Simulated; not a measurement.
A plane-wave DFT run (scalar-relativistic PAW potentials unless the input names others): input and command.

```yaml
crystal:
  lattice:
    - [3.3836748025, 0.0, 0.0]
    - [-1.6918374013, 2.9303483371, 0.0]
    - [0.0, 0.0, 9.9062847671]
  atoms:
    - { symbol: B, position: [0.3333333333, 0.6666666667, 0.25] }
    - { symbol: B, position: [0.6666666667, 0.3333333333, 0.75] }
    - { symbol: As, position: [0.3333333333, 0.6666666667, 0.75] }
    - { symbol: As, position: [0.6666666667, 0.3333333333, 0.25] }
basis:
  ecutwfc: 420
kpoints:
  mp_grid: { grid: [1, 1, 1] }
hamiltonian:
  xc: pbe
scf:
  occupations: { method: gaussian, width: 0.02 }
  max_iter: 60
output:
  forces: true
  eigenvalues: true
  stress: true
```

```bash
dft run input.yaml --threads 1 --pin off --max-ram 2560MiB --backend cpu --events-out ev --progress --plain --runs-dir out
```

Abridged log:
```
Pseudopotentials: kind: paw
Pseudopotential: B, paw, valence charge 3, recommended cutoff 420 eV (normal)
Pseudopotential: As, paw, valence charge 15, recommended cutoff 420 eV (normal)
Functional definition: PBE
Crystal: 4 atoms, lattice volume = 98.224 Å³
Basis set: ecut = 420 eV, 1929 PW (Γ), exchange–correlation on 48×48×144 points (8 copies of the dense FFT grid, shifted against one another)
Bands: 22, of which v1, the nominal top of the filled ones, is band 18 counted from 1 (17 counted from 0)
Symmetry: 24 space group operations
Space group: P63/mmc (ITA 194), of the structure as read, at distance tolerance 4.6e-5 Å
k-points: 1
Initial density: superposition of atomic densities (neutral atoms: chi_scale 0, normalization atom), corrected by the library's trained network
Initial wavefunctions: pseudopotential atomic-orbital guess
Functional: x = pbe(κ = 0.804, μ = 0.21951497), c = pbe(β = 0.06672455)
SCF iter   1: F=—  HF=-10008.899277 eV  |F-HF|=—  |Δ(HF+E_count)|=         —  Δρ=4.68e-2  dr2=1.76e0  ethr=1.77e-3  ⟨swp⟩=6.0  Hψ=98  notcnv=0
SCF iter   2: F=—  HF=-10008.530146 eV  |F-HF|=—  |Δ(HF+E_count)|=   3.69e-1  Δρ=2.31e-2  dr2=3.61e-1  ethr=1.77e-3  ⟨swp⟩=3.0  Hψ=39  notcnv=0
SCF iter   3: F=—  HF=-10008.486829 eV  |F-HF|=—  |Δ(HF+E_count)|=   4.33e-2  Δρ=6.40e-3  dr2=3.18e-2  ethr=1.00e-3  ⟨swp⟩=2.0  Hψ=32  notcnv=0
SCF iter   4: F=—  HF=-10008.488906 eV  |F-HF|=—  |Δ(HF+E_count)|=   2.08e-3  Δρ=1.29e-3  dr2=2.56e-3  ethr=8.84e-5  ⟨swp⟩=3.0  Hψ=53  notcnv=0
SCF iter   5: F=—  HF=-10008.488723 eV  |F-HF|=—  |Δ(HF+E_count)|=   1.83e-4  Δρ=6.57e-4  dr2=7.85e-4  ethr=7.10e-6  ⟨swp⟩=2.0  Hψ=44  notcnv=0
SCF iter   6: F=—  HF=-10008.489256 eV  |F-HF|=—  |Δ(HF+E_count)|=   5.33e-4  Δρ=1.24e-4  dr2=3.01e-5  ethr=2.18e-6  ⟨swp⟩=2.0  Hψ=34  notcnv=0
SCF iter   7: F=—  HF=-10008.489290 eV  |F-HF|=—  |Δ(HF+E_count)|=   3.42e-5  Δρ=2.64e-5  dr2=1.17e-6  ethr=8.37e-8  ⟨swp⟩=2.0  Hψ=40  notcnv=0
SCF iter   8: F=-10008.489292 eV  HF=-10008.489292 eV  |F-HF|=2.06e-7  |Δ(HF+E_count)|=   1.94e-6  Δρ=6.81e-6  dr2=6.39e-8  ethr=2.78e-10  ⟨swp⟩=4.0  Hψ=99  notcnv=0
SCF 1 converged in 8 iterations: F = -10008.489292 eV  dr2 = 6.39e-8
SCF converged after 8 iterations
Free energy (F): -10008.489292 eV
Harris-Foulkes:  -10008.489292 eV  (|F-HF|=2.06e-7)
Internal energy: -10008.489292 eV  (E = F + TS)
E sigma→0 (E₀):  -10008.489292 eV
Fermi energy:    4.904338 eV
--- Forces (eV/Å), atoms counted from 1 ---
  atom   1  B      0.00000000     0.00000000     0.00000000
  atom   2  B      0.00000000     0.00000000     0.00000000
  atom   3  As     0.00000000     0.00000000     0.00000000
  atom   4  As     0.00000000     0.00000000     0.00000000
--- Stress (GPa, compression-positive) ---
       13.817444       0.000000       0.000000
        0.000000      13.817444       0.000000
        0.000000       0.000000       1.008809
  P = ⅓ Tr σ = 9.5479 GPa (95.479 kbar)
```

Task: Find the fault.

Result: The fault is one k-point for a small cell (kpoints.mp_grid.grid: [12, 12, 4] → [1, 1, 1], the first being the value of the sound run). Setting it back cures it. The run converged all the same, with an energy at zero smearing 3.6 eV/atom above the reference's, pressure 9.55 GPa, largest force 0.000 eV/Å, gap on the mesh 3.93 eV, so convergence alone doesn't show that an input is right. A reference run on usual settings, whose relaxation ended at this geometry, converged, and the end of its own relaxation has pressure 0.05 GPa, largest force 0.000 eV/Å, gap on the mesh 0.75 eV.

The run took 1.6 s on 1 thread of Intel(R) Xeon(R) Processor @ 2.50GHz (Skylake/Cascade Lake), on a shared host, peak memory 0.3 GiB.